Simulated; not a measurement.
**Settings and field gradients in YVO4**

Cell: a structure deposited in the COD, its atoms then relaxed with PBE in this cell.

Space group I4_1/amd:1 (No. 141); a = 7.1000, c = 6.2700 Å.

```csv
site,Wyckoff,site symmetry,x,y,z
Y,4a,-4m2,0.0000,0.0000,0.0000
V,4b,-4m2,0.0000,0.0000,0.5000
O,16h,.m.,0.0000,0.1855,0.3258
```

One atom of each set is listed; the run and its k-mesh use a cell of 12 atoms with edges of 5.92, 5.92, 5.92 Å.

Reference run. All values are calculated (DFT, PBE, plane waves and PAW, scalar-relativistic, 420 eV cutoff, Γ-centred 5×5×5 k-points, Fermi–Dirac smearing 0.02 eV), not measured.

It gives V_zz (10²¹ V/m²) Y 4.99 (η 0.00), V -3.85 (η 0.00), O 1.74 (η 1.00). Each of these runs changes the input as listed (caps on SCF iterations aside):

A. scf.occupations.method: fermi_dirac → methfessel_paxton; scf.occupations.width: 0.02 → 0.025; magnetization: not typed → {spin_polarized: true}; total_charge: not typed → 1
B. basis.ecutrho_ratio: not typed → 9

Task: How does each run end, and how far do the gradients move?

Result: 

| run | Y V_zz (η) | V V_zz (η) | O V_zz (η) | largest change of a gradient tensor, all atoms | note |
| --- | --- | --- | --- | --- | --- |
| A | 4.55 (0.00) | -4.10 (0.00) | 1.07 (0.86) | 2.81 | converged; cell charge +1 on a uniform background; no gap left; absolute moment 0.0 → 1.3 μB; on O the largest value lies along another axis |
| B | 4.98 (0.00) | -3.85 (0.00) | -1.74 (1.00) | 0.00 | converged; on O the largest value lies along another axis |

Run A moves them most, on O (V_zz from 1.74 to 1.07).

Run A changes scf.occupations, magnetization, total_charge together, so the table can't tell their shares apart.

On the reference run: Without spin–orbit coupling (the program notes it for Y) the gradients can shift by some per cent, and by up to a factor of two, as the program warns. The database positions were far from equilibrium, so the relaxed structure may not be the compound's real one.

Time and hardware: 3 timed runs behind this (inputs of 12 atoms) took 23 to 66 s of wall time each, on one thread of Intel Xeon Platinum 8175M (Skylake/Cascade Lake). Launch command: `dft run input.yaml --threads 1 --pin off --max-ram 2560MiB --backend cpu --events-out ev --progress --plain --runs-dir out`. The hosts were shared, and the program was a development build.
